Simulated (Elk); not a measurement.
## Energy loss in ThS (Fm-3m) at finite momentum

```yaml
crystal:
  lattice:
    - [0.00000, 2.84100, 2.84100]
    - [2.84100, 0.00000, 2.84100]
    - [2.84100, 2.84100, 0.00000]
  atoms:
    - { symbol: Th, position: [0.00000, 0.00000, 0.00000] }
    - { symbol: S, position: [0.50000, 0.50000, 0.50000] }
```

The conventional cell has a = 5.682 Å, b = 5.682 Å, c = 5.682 Å, α = 90.00°, β = 90.00°, γ = 90.00°. Around Th (atom 1) lie 6 S at 2.84 Å. S (atom 2) has 6 Th at 2.84 Å as nearest neighbours.

Unless marked otherwise, the numbers come from PBEsol, all-electron APW+lo in Elk 11.2.3 with local patches, scalar-relativistic. k mesh 8×8×8, line width of 0.136 eV, RKmax 7.5. Cell and positions are as listed in the database, not relaxed.

Random-phase approximation with local fields up to 2.5 bohr⁻¹ and an energy cutoff (emaxrf) of 31 eV, q along [100], window to 20 eV, curves smoothed by a further Gaussian of 0.3 eV.

**Question.** Where does the highest loss peak inside the window lie at each momentum transfer?

**Answer.** 

```json
{"q (Å⁻¹)": "0.276", "peak (eV)": "16.28", "height": "1.28"}
{"q (Å⁻¹)": "0.553", "peak (eV)": "16.03", "height": "0.90"}
{"q (Å⁻¹)": "0.829", "peak (eV)": "16.16", "height": "0.62"}
```

The highest peak can change from one feature to another as q grows.

**Question.** Tabulate −Im 1/ε(q, E).

**Answer.** 

```
E (eV)  q = 0.28  q = 0.55  q = 0.83
   0.6     0.012     0.013     0.016
   1.0     0.017     0.026     0.035
   1.4     0.024     0.047     0.063
   1.8     0.033     0.064     0.090
   2.2     0.068     0.068     0.090
   2.6     0.152     0.086     0.089
   3.0     0.207     0.138     0.111
   3.4     0.185     0.183     0.135
   3.8     0.165     0.176     0.136
   4.2     0.151     0.146     0.121
   4.6     0.144     0.124     0.105
   5.0     0.148     0.123     0.109
   5.4     0.124     0.124     0.106
   5.8     0.102     0.124     0.104
   6.2     0.121     0.136     0.117
   6.6     0.157     0.146     0.147
   7.0     0.180     0.166     0.181
   7.4     0.184     0.212     0.246
   7.8     0.180     0.262     0.309
   8.2     0.168     0.271     0.304
   8.6     0.151     0.237     0.273
   9.0     0.126     0.188     0.243
   9.4     0.110     0.165     0.247
   9.8     0.124     0.182     0.282
  10.2     0.146     0.209     0.303
  10.6     0.158     0.232     0.328
  11.0     0.197     0.246     0.324
  11.4     0.238     0.260     0.293
  11.8     0.273     0.324     0.302
  12.2     0.391     0.391     0.314
  12.6     0.481     0.380     0.314
  13.0     0.572     0.408     0.323
  13.4     0.754     0.506     0.357
  13.8     0.899     0.621     0.390
  14.2     0.865     0.646     0.365
  14.6     0.835     0.628     0.379
  15.0     0.952     0.666     0.448
  15.4     1.056     0.740     0.511
  15.8     1.151     0.868     0.582
  16.2     1.284     0.885     0.615
  16.6     1.237     0.820     0.583
  17.0     1.157     0.814     0.510
  17.4     1.063     0.785     0.445
  17.8     0.914     0.708     0.453
  18.2     0.809     0.709     0.498
  18.6     0.765     0.712     0.518
  19.0     0.720     0.677     0.533
  19.4     0.742     0.703     0.546
  19.8     0.823     0.818     0.588
```

Limits of these numbers: no spin-orbit coupling on heavy atoms; this read-out of Elk was held against a second program or published values on a few crystals only; spectra summed at the mesh points alone; local fields cut at few waves; the k mesh is coarse, so small wiggles aren't features, and a higher peak can lie above the window.

Cost: 3 timed runs behind this (inputs of 2 atoms) needed 5.4 to 5.5 min of wall time each, on one thread of Arm Neoverse V1. Launch command: `OMP_NUM_THREADS=1 elk`. The hosts were shared, so the times are rough.
